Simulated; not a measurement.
**Two states of MgCrF₆**

```yaml
crystal:
  lattice:
    - [2.55279, 1.47385, 4.39354]
    - [-2.55279, 1.47385, 4.39354]
    - [0.00000, -2.94770, 4.39354]
  atoms:
    - { symbol: Cr, position: [0.00000, 0.00000, 0.00000] }
    - { symbol: F, position: [0.24500, 0.65500, 0.86000] }
    - { symbol: F, position: [0.86000, 0.24500, 0.65500] }
    - { symbol: F, position: [0.65500, 0.86000, 0.24500] }
    - { symbol: F, position: [0.75500, 0.34500, 0.14000] }
    - { symbol: F, position: [0.14000, 0.75500, 0.34500] }
    - { symbol: F, position: [0.34500, 0.14000, 0.75500] }
    - { symbol: Mg, position: [0.50000, 0.50000, 0.50000] }
```

Method: r2SCAN, with U_eff = 2.44 eV on Cr d (all-electron-ortho-atomic projectors); PAW, plane waves to 500 eV, 4×4×4 Γ-centred mesh, fermi-dirac occupations (width 0.1081 eV), atoms fixed.

State A: no moments (no spin polarisation). State B: Cr1 up (collinear spin).

Question: Compare the two self-consistent states.

Answer: State B is lower by 276.8 meV an atom at zero smearing; in free energy at this smearing B lies -272.4 meV an atom from A.

```tsv
state	free energy (meV/atom)	largest moment in a small sphere (μB)	net moment (μB/cell)	gap on mesh (eV)	pressure (GPa)	largest force (eV/Å)
A	272.4	0.00	0.00	0.59	-3.8	1.18
B	0.0	1.71	2.00	1.39	-3.3	0.79
```

Origin: a database entry at a rescaled volume. Caveats: the state breaks the symmetry of the cell.

Time and hardware: of two timed runs behind this (inputs of 8 atoms), the shorter needed 65 s of wall time and the longer 71 s, on one thread (processor not recorded). The program was a development build.
